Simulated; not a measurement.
Crystal: Zr2Au.

```
Au Zr
1.0
    -1.63600    1.63600    5.75000
     1.63600   -1.63600    5.75000
     1.63600    1.63600   -5.75000
Au Zr
1 2
Cartesian
  0.0000 0.0000 0.0000
  0.0000 0.0000 7.5900
  0.0000 0.0000 3.9100
```

- Program: an electronic-structure code
- Task: single point
- Functional: PBE
- Potentials or basis: built-in PAW
- Cutoff: 420 eV (not typed: the program's choice for these potentials)
- k mesh: 11 × 11 × 11
- Occupations: fermi-dirac, width 0.05 eV
- Spin: no spin polarisation

On this cell: pressure 5.0 GPa; largest force 0.087 eV/Å; band gap on the k mesh none (metal or under the smearing width).

The same run follows on a disturbed copy (atoms moved at random, drawn with an rms of 0.05 Å):

```
Au Zr
1.0
    -1.63600    1.63600    5.75000
     1.63600   -1.63600    5.75000
     1.63600    1.63600   -5.75000
Au Zr
1 2
Direct
  0.01317 0.00864 0.02358
  0.65030 0.66664 0.99362
  0.32925 0.33989 0.99463
```

Question: What does the disturbed cell give?

Answer: The energy (extrapolated to zero smearing) moves by +5.8 meV/atom; pressure 5.1 GPa; largest force 0.379 eV/Å; band gap on the k mesh none (metal or under the smearing width).

Forces on the atoms (eV/Å):
```
Au  -0.068 -0.276  0.010
Zr  -0.009  0.196 -0.324
Zr   0.076  0.080  0.314
```

Stress tensor (GPa, compression positive):
```
 4.97  0.03  0.05
 0.03  4.93 -0.10
 0.05 -0.10  5.32
```

Time and hardware: of two timed runs behind this (PBE single point; inputs of 3 atoms), the shorter needed 8.3 s of wall time and the longer 82 s, on 2 threads of Arm Neoverse V1. Launch command: `dft run input.yaml --threads 2 --pin off --max-ram 5120MiB --backend cpu --events-out ev --progress --plain --runs-dir out`. The hosts were shared with other jobs. The program was a development build.
